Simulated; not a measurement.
## SnPt₃: pressure and energy above given cell as volume ratio varies

All results are calculated. Plane-wave density functional theory, PAW datasets, Gaussian smearing 0.05 eV: equation of state, the given cell scaled in volume with shape and atoms relaxed at each volume.

The cell before it is scaled or strained (space group Pm-3m, No. 221):
```
cell vectors (Å)
   4.0254     0.0000     0.0000
   0.0000     4.0254     0.0000
   0.0000     0.0000     4.0254
atoms (fractions of the cell vectors)
Sn  0.00000  0.00000  0.00000
Pt  0.00000  0.50000  0.50000
Pt  0.50000  0.00000  0.50000
Pt  0.50000  0.50000  0.00000
```

Settings of every row: paw set soft_2; functional r2SCAN; spin treatment none; moment partition spheres; spin axis none; wave cutoff 500 eV; k mesh 8x8x8; symmetry use detected.

Atom hubbard u: 0 on all atoms.

Limits: no spin-orbit coupling, which can matter with elements this heavy.

```
row  volume ratio  V (Å³/atom)  pressure (GPa)  energy above given cell (meV per atom)
  1          0.96       15.654          10.045                                   19.51
  2          0.98        15.98           4.687                                    4.62
  3             1       16.306           -0.03                                       0
  4          1.02       16.632          -4.179                                    4.39
  5          1.04       16.959               ?                                       ?
  6          1.07       17.448          -12.45                                   47.92
```

Question: what pressure and energy above given cell should row 5 give?

Worked fit of pressure. Take u = (V_r/V)^(2/3) − 1 with V_r = 16.306 Å³ an atom, which is twice the finite (Eulerian) strain; such expansions in the strain, on which the Birch-Murnaghan equation of state is built, carry the rest volume and the bulk modulus. The shown rows have u = 0.02758, 0.01355, 0, -0.01311, -0.04412. Least squares give pressure = −0.026 + 332.849 × u + 1162.91 × u² GPa; a straight line predicts inner rows, each left out in turn, worse (root mean square 0.72 against 0.015 GPa). The rows lie off it by 0.006, -0.011, -0.004, 0.011, -0.002 (root mean square 0.0077 GPa). The pressure vanishes at u = 0.0001, or V = 16.3 Å³ an atom, and there the bulk modulus with shape and atoms relaxed is B = −V dP/dV = (2/3)(1 + u) dP/du = 222 GPa. The withheld row has u = -0.02584, so the fit gives −0.026 + 332.849 × (-0.02584) + 1162.91 × (-0.02584)² = -7.850 GPa.

The calculation gave -7.821 GPa. The fit lies 0.029 GPa (0.13 % of the column's range) below it; its largest miss of a shown row is 0.011 GPa.

Worked fit of energy above given cell. Take u = (V_r/V)^(2/3) − 1 with V_r = 16.306 Å³ an atom, which is twice the finite (Eulerian) strain; such expansions in the strain, on which the Birch-Murnaghan equation of state is built, carry the rest volume and the bulk modulus. The shown rows have u = 0.02758, 0.01355, 0, -0.01311, -0.04412. Least squares give energy above given cell = 0.076 + 13.26 × u + 24903.3 × u² meV per atom; a straight line predicts inner rows, each left out in turn, worse (root mean square 15 against 0.3 meV per atom). The rows lie off it by 0.13, -0.21, -0.08, 0.21, -0.05 (root mean square 0.15 meV per atom). Its lowest point lies at u = -0.0003, or V = 16.31 Å³ an atom, and the curvature there gives the bulk modulus with shape and atoms relaxed, B = (4/9)(1 + u)² E″(u)/V = 217 GPa. The withheld row has u = -0.02584, so the fit gives 0.076 + 13.26 × (-0.02584) + 24903.3 × (-0.02584)² = 16.36 meV per atom.

The calculation gave 16.7 meV per atom. The fit lies 0.34 meV per atom (2 % of the value, 0.71 % of the column's range) below it; its largest miss of a shown row is 0.21 meV per atom.

Timing: 6 of the runs behind this (r2SCAN single point; inputs of 4 atoms) took 1.2 to 8.3 s of wall time each (median 1.3 s), on 4 threads of AMD EPYC 9R45 (Zen 5). Launch command: `dft run input.yaml --threads 4 --pin off --max-ram 7168MiB --backend cpu --events-out ev --progress --plain --runs-dir out`. The hosts were shared, and the program was a development build.
